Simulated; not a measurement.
**VIr: strain and displacement**

```xyz
2
Lattice="2.7470 0.0000 0.0000 0.0000 2.7470 0.0000 0.0000 0.0000 3.6327" Properties=species:S:1:pos:R:3 pbc="T T T"
V     1.3735    1.3735    1.8164
Ir    0.0000    0.0000    0.0000
```

Atoms are numbered in the order listed.

Structure from Materials Project entry mp-1281 (possibly hypothetical), not relaxed further.

No spin–orbit coupling, which matters for the heavy atoms here.

Level of theory: DFT, r2SCAN, all-electron LAPW, scalar-relativistic.

Settings: a Γ-centred 13×13×10 k mesh, Fermi–Dirac smearing of 0.05 eV, basis error target 0.5 meV/atom, no spin polarisation.

The unchanged cell is at -1.16 GPa.

In a metal, stresses and small energies carry noise from the k mesh.

x, y and z are the Cartesian axes of the cell as listed; fractional coordinates follow a strain, and an engineering shear is twice the off-diagonal strain component.

With z strained by +1 % at fixed volume: energy change under 1 meV/atom; stress change (xx, yy, zz, yz, xz, xy) 1.10, 1.10, -2.25, 0.00, 0.00, 0.00 GPa, compression positive.

Q: With this change (equal xy, yz and zx engineering shear strains of -2 %), what becomes of the energy and stress?

A: Energy change +7 meV/atom; stress change (xx, yy, zz, yz, xz, xy) 0.34, 0.34, 0.24, 3.21, 3.21, 1.29 GPa, compression positive.

Q: With this change (atom 1 (V) moved by (0.0500, 0.0000, 0.0000) Å), what becomes of the energy and stress and forces?

A: Energy change +3 meV/atom; stress change (xx, yy, zz, yz, xz, xy) 0.08, 0.28, 0.13, 0.00, 0.00, 0.00 GPa, compression positive; change of the force on V1 (-0.210, 0.000, 0.000) eV/Å.

Q: What force constant does this one finite step give for V1 along its displacement (all its periodic images move with it)?

A: k = −ΔF·u/|u|² = 4.20 eV/Å², so the force pulls the atom back.

Time and hardware: 4 timed runs behind this (inputs of 2 atoms) took 61 s to 3 min of wall time each, on one thread of Arm Neoverse V1 or Intel Xeon Platinum 8488C (Sapphire Rapids). Launch command: `dft run input.yaml --threads 1 --pin off --max-ram 2048MiB --backend cpu --events-out ev --progress --plain --runs-dir out`. The hosts were shared with other jobs. The program was a development build.
